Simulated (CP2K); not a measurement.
NiO:

```
Ni O
1.0
     2.94991    0.00000    0.00000
     1.47496    2.55470    0.00000
     1.47496    0.85157    2.40859
Ni O
1 1
Direct
  0.00000 0.00000 0.00000
  0.50000 0.50000 0.50000
```

Program: CP2K 2026.2. Alike in all runs: task band structure; spin collinear, ferromagnetic start; cell as given; k mesh 11 × 11 × 11.

Task: Order these runs on this cell by their pressure, lowest first.
A. level PBEsol; potentials or basis GTH_POTENTIALS Ni GTH-PBE-q18; POTENTIAL_UZH O GTH-PBE-q6; TZVP-MOLOPT-SR-GTH, TZVP-MOLOPT-PBE-GTH basis; smearing fermi-dirac 0.0259 eV; EPS_DEFAULT 1.0E-9; NGRIDS 4; points a segment of the path (NPOINTS) 8; bands added on the path 2; CUTOFF of the grids 600 Ry
B. level r2SCAN; potentials or basis POTENTIAL_UZH Ni GTH-SCAN-q18, O GTH-SCAN-q6; TZVP-MOLOPT-SR-GTH, TZVP-MOLOPT-SCAN-GTH basis; smearing fermi-dirac 0.01 eV; EPS_DEFAULT 1.0E-10; NGRIDS 4; points a segment of the path (NPOINTS) 10; bands added on the path 2; CUTOFF of the grids 850 Ry
C. level PBE; potentials or basis GTH_POTENTIALS Ni GTH-PBE-q18; POTENTIAL_UZH O GTH-PBE-q6; TZVP-MOLOPT-SR-GTH, TZVP-MOLOPT-PBE-GTH basis; smearing fermi-dirac 0.05 eV; EPS_DEFAULT 1.0E-10; NGRIDS 5; points a segment of the path (NPOINTS) 10; bands added on the path 6; CUTOFF of the grids 600 Ry

Result: A (-2.5 GPa), B (2.1 GPa), C (9.0 GPa).

Caveats: the basis of atomic orbitals isn't converged, which shifts pressures, moduli and gaps; a cell with one magnetic atom can't hold antiferromagnetic order, which such compounds often take; the potentials were made for another functional, which shifts forces and pressure (some runs).

Wall time of the runs with 2 atoms in the input: PBE band structure, 4.6 min; r2SCAN band structure, 4.7 min; PBEsol band structure, 7.7 min. They ran on one thread of Arm Neoverse V2. Launch command: `OMP_NUM_THREADS=1 cp2k.psmp -i nio_bands.inp -o nio_bands.out`. Each time covers all that its run computed. The hosts were shared with other jobs.
